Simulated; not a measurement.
**GdGa2: computed DOS**

```cif
data_structure
_symmetry_space_group_name_H-M 'P6/mmm'
_symmetry_Int_Tables_number 191
_cell_length_a 4.2230
_cell_length_b 4.2230
_cell_length_c 4.1370
_cell_angle_alpha 90.000
_cell_angle_beta 90.000
_cell_angle_gamma 120.000
_cell_volume 63.89
loop_
_atom_site_label
_atom_site_type_symbol
_atom_site_symmetry_multiplicity
_atom_site_Wyckoff_symbol
_atom_site_fract_x
_atom_site_fract_y
_atom_site_fract_z
_atom_site_occupancy
Gd1 Gd 1 a 0.00000 0.00000 0.00000 1
Ga1 Ga 2 d 0.33333 0.66667 0.50000 1
```

The runs use the primitive cell with vectors (4.223, 0.000, 0.000), (-2.112, 3.657, 0.000), (0.000, 0.000, 4.137) Å, to which the k mesh refers.

The cell is COD entry 1522685, as deposited and not checked against the literature; nothing was relaxed.

Where the f shell is localised, expect the real compound to differ from this run without U.

The magnetic state is the one reached from the start moments; no search over orders was made, so it needn't be the ground state.

No spin–orbit coupling, which matters for the heavy atoms here.

Level of theory: DFT, PBE, all-electron LAPW, scalar-relativistic.

The runs use a Γ-centred 10×10×9 k mesh, Fermi–Dirac smearing of 0.05 eV, basis error target 0.5 meV/atom, spin-polarised from start moments Gd1 7 μB, ending with a cell moment of 7.15 μB.

States per eV and cell, averaged over 0.6 eV, from -9.4 to 4.2 eV, with energies (bin centres) from the Fermi level; empty bins are left out. The partial columns, the largest 5 alone, are projections on Löwdin-orthogonalised atomic shells (those that the program's projection atoms carry: the occupied ones and, for some elements, an empty d or f shell; other empty shells have no column), summed over atoms of an element and both spins. Weights on diffuse s and p shells depend on that basis and aren't pure angular character.

| E (eV) | spin-up | spin-down | Gd 4f | Gd 5d | Ga 4p | Ga 4s | Gd 6s |
| --- | --- | --- | --- | --- | --- | --- | --- |
| -9.2 | 0.16 | 0.13 | 0.00 | 0.00 | 0.04 | 0.17 | 0.07 |
| -8.6 | 0.33 | 0.30 | 0.00 | 0.03 | 0.12 | 0.39 | 0.06 |
| -8.0 | 0.43 | 0.43 | 0.00 | 0.09 | 0.21 | 0.48 | 0.04 |
| -7.4 | 0.57 | 0.59 | 0.00 | 0.17 | 0.31 | 0.61 | 0.02 |
| -6.8 | 0.16 | 0.21 | 0.00 | 0.06 | 0.11 | 0.19 | 0.00 |
| -6.2 | 0.22 | 0.14 | 0.01 | 0.05 | 0.14 | 0.14 | 0.01 |
| -5.6 | 0.45 | 0.40 | 0.04 | 0.11 | 0.34 | 0.32 | 0.01 |
| -5.0 | 0.49 | 0.32 | 0.23 | 0.08 | 0.26 | 0.23 | 0.00 |
| -4.4 | 11.53 | 0.22 | 11.28 | 0.07 | 0.22 | 0.15 | 0.01 |
| -3.8 | 0.36 | 0.24 | 0.07 | 0.09 | 0.29 | 0.12 | 0.03 |
| -3.2 | 0.36 | 0.33 | 0.02 | 0.11 | 0.41 | 0.10 | 0.04 |
| -2.6 | 0.72 | 0.58 | 0.01 | 0.20 | 0.88 | 0.09 | 0.07 |
| -2.0 | 0.74 | 0.76 | 0.02 | 0.31 | 1.00 | 0.08 | 0.05 |
| -1.4 | 0.94 | 0.83 | 0.03 | 0.41 | 1.20 | 0.04 | 0.03 |
| -0.8 | 1.22 | 1.07 | 0.05 | 0.85 | 1.30 | 0.02 | 0.02 |
| -0.2 | 0.70 | 0.98 | 0.12 | 0.86 | 0.64 | 0.02 | 0.00 |
| 0.4 | 0.49 | 8.64 | 7.99 | 0.69 | 0.33 | 0.04 | 0.01 |
| 1.0 | 0.15 | 3.62 | 3.14 | 0.41 | 0.19 | 0.01 | 0.00 |
| 1.6 | 0.87 | 0.24 | 0.06 | 0.62 | 0.23 | 0.15 | 0.02 |
| 2.2 | 1.00 | 0.90 | 0.08 | 0.96 | 0.40 | 0.34 | 0.05 |
| 2.8 | 1.20 | 0.90 | 0.05 | 1.19 | 0.38 | 0.29 | 0.09 |
| 3.4 | 1.61 | 1.09 | 0.03 | 1.70 | 0.42 | 0.30 | 0.15 |
| 4.0 | 1.70 | 1.22 | 0.02 | 1.80 | 0.48 | 0.26 | 0.25 |

Question: Which of the resolved shells contributes most within 0.3 eV of the Fermi level?

Answer: Gd 5d, with 52 % of all states there; Ga 4p follows with 30 %.

Question: Where is the centre of the filled Gd 4f states between -14 eV and the top of the filled states?

Answer: -4.52 eV from the Fermi level.

Run time: the run behind this (3 atoms in its input) took 1.8 min on one thread (processor not recorded). The program was a development build.
